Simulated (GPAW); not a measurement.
BeS:

```
S Be
1.0
     0.00000    2.42500    2.42500
     2.42500    0.00000    2.42500
     2.42500    2.42500    0.00000
S Be
1 1
Cartesian
  3.6375 3.6375 3.6375
  0.0000 0.0000 0.0000
```

```yaml
Program: GPAW 26.7.0
Task: relaxation of cell and atoms
Functional: revPBE
Potentials_or_basis: the program's PAW data sets (release 1.2.1) made for this functional
Cutoff: 800 eV
Basis: pw
k_mesh: 9 × 9 × 9
Occupations: fermi-dirac, width 0.05 eV
Spin: no spin polarisation
```

At the start: pressure 4.2 GPa; volume 14.26 Å³/atom.

Problem. Where does the relaxation end?

Solution. Over 3 steps the energy falls by 8.1 meV/atom and the volume is 14.87 Å³/atom (+4.3 %); space group F-43m (No. 216, to 0.05 Å).

Step by step:
| step | energy change (eV) | largest force (eV/Å) | pressure (GPa) | volume (Å³) |
| --- | --- | --- | --- | --- |
| 1 | 0.0000 | 0.0000 | 4.17 | 28.52 |
| 2 | -0.0054 | 0.0000 | 3.35 | 28.75 |
| 3 | -0.0161 | 0.0000 | 0.12 | 29.74 |

Final structure:
```yaml
crystal:
  lattice:
    - [0.00000, 2.45911, 2.45911]
    - [2.45911, 0.00000, 2.45911]
    - [2.45911, 2.45911, 0.00000]
  atoms:
    - { symbol: S, position: [0.75000, 0.75000, 0.75000] }
    - { symbol: Be, position: [0.00000, 0.00000, 0.00000] }
```

Caveat: the real-space grid changes only in steps as the cell moves.

Cost: the revPBE cell relaxation behind this (2 atoms in its input) took 36 s of wall time on one thread of Arm Neoverse V1. The host was shared with other jobs.
